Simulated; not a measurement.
LiPb (Pm-3m) under several functionals

Plane-wave DFT with scalar-relativistic PAW potentials. The same structure was relaxed (cell and atoms, symmetry kept) in separate runs at each level. No spin polarisation.

```csv
level,cutoff (eV),k mesh,V (Å³/atom),a (Å),B0 (GPa)
LDA,420,12×12×12,20.791,3.464,–
PBE+D3(BJ),420,12×12×12,21.358,3.496,–
PBEsol,420,12×12×12,21.716,3.515,36
r2SCAN,500,12×12×12,22.275,3.545,36
```

Task: Where does PBE (420 eV, k mesh 12×12×12) fall?

Result: V (Å³/atom) 22.867, a (Å) 3.576, B0 (GPa) 32. Its volume is the largest of the set. The usual order of volumes, LDA < PBEsol < PBE, holds here (20.791, 21.716, 22.867 Å³/atom). As a rule LDA overbinds; PBEsol, built on the gradient expansion of slowly varying densities, lies between LDA and PBE; PBE's stronger gradient term for exchange weakens bonds. Adding D3 to PBE changes the volume by -6.6 %; the term is attractive, so it pulls cells in. In metals the pairwise form ignores screening by the conduction electrons, so it can pull in too far. r2SCAN lies 2.6 % under PBE in volume. B0 goes from 36.5 to 32.3 GPa as the volume grows by 5.3 %; on one curve with B' = 4.4 the volume alone, B ∝ V^(−B'), would give 29.1 GPa, and the rest of the difference is the functional's own stiffness.

Spin–orbit coupling is left out, which can shift energies with elements as heavy as these.

Run times: 20 of the runs behind this (inputs of 2 atoms) took 1.6 to 29 s of wall time each (median 3.6 s), on 1 to 4 threads of various AMD EPYC, Arm Neoverse and Intel Xeon processors (where recorded). For example: PBEsol cell relaxation, 1.6 s on 4 threads; r2SCAN cell relaxation, 29 s on one thread. This isn't a like-for-like benchmark. Some hosts were shared, and the program was a development build.
